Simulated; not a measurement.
**CdAu under compression and expansion**

```
Cd Au
1.0
     3.34000    0.00000    0.00000
     0.00000    3.34000    0.00000
     0.00000    0.00000    3.34000
Cd Au
1 1
Direct
  0.50000 0.50000 0.50000
  0.00000 0.00000 0.00000
```

The structure is an experimental refinement, used without relaxation. It was measured hot, at 673 K.

Spin–orbit coupling is left out, though it moves levels of the heavy atoms by tenths of an eV or more.

Levels of theory: DFT, PBE, all-electron LAPW, scalar-relativistic; DFT, PBE, PAW with the program's default frozen-core files, scalar-relativistic.

For LAPW: a Γ-centred 10×10×10 k mesh, Fermi–Dirac smearing of 0.03 eV, basis error target 0.5 meV/atom, no spin polarisation. PAW takes a cutoff of 420 eV at this cell. The runs share mesh, smearing and spin set-up. Plane-wave (PAW) pressures include the program's estimate of the Pulay term.

The cell above is scaled evenly, with fractional coordinates and shape held.

| V/V(cell) | V (Å³/atom) | P, LAPW (GPa) | P, PAW (GPa) |
| --- | --- | --- | --- |
| 0.9600 | 17.885 | ? | ? |
| 0.9800 | 18.257 | 6.83 | 6.85 |
| 1.0000 | 18.630 | 4.35 | 4.37 |
| 1.0200 | 19.002 | 2.17 | 2.18 |
| 1.0400 | 19.375 | 0.25 | 0.25 |

Q: Fill in the row V/V(cell) = 0.9600.

A: P, LAPW (GPa) = 9.66, P, PAW (GPa) = 9.67.

Time and hardware: 10 timed runs behind this (inputs of 2 atoms) took 1.6 to 8.8 s of wall time each (median 6.4 s), on one thread (processor not recorded). The program was a development build.
